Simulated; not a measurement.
# TiMo: equation of state with HSE06

The system is TiMo.

```
Mo Ti
1.0
     1.59357   -2.36042    0.00000
     1.59357    2.36042    0.00000
     0.00000    0.00000    4.25072
Mo Ti
1 1
Direct
  0.00000 0.00000 0.00000
  0.50000 0.50000 0.50000
```

The cell comes from a database or a generator and needn't be the stable form of this composition.

```yaml
Program: an electronic-structure code
Task: equation of state
Functional: HSE06
Potentials_or_basis: built-in PAW
Cutoff: 420 eV
Density_cutoff: 1680 eV
k_mesh: 6 × 6 × 4
Occupations: fermi-dirac, width 0.05 eV
Spin: no spin polarisation
```

* Equilibrium volume: 15.65 Å³/atom
* Bulk modulus at fixed shape and positions: 188 GPa
* Pressure derivative of the bulk modulus: 3.6

Energy against volume, from the lowest point:
| volume (Å³/atom) | energy (meV/atom) |
| --- | --- |
| 15.030 | 15.50 |
| 15.350 | 3.54 |
| 15.669 | 0.00 |
| 15.989 | 4.09 |
| 16.309 | 15.14 |
| 16.629 | 32.54 |
| 16.948 | 55.73 |

All runs of the series together: 99 s on 2 threads of AMD EPYC 7R13 Processor (Zen 3), with other jobs on the host.

Caveat: the k mesh is coarse (spacing up to 0.40 Å⁻¹), so the values aren't converged, least of all with exact exchange; the cell was scaled at fixed shape and fractional positions, which overstates the stiffness of a crystal with free parameters, most of all of layers and chains; the PAW data sets were made with another functional, which shifts forces and pressure a little.
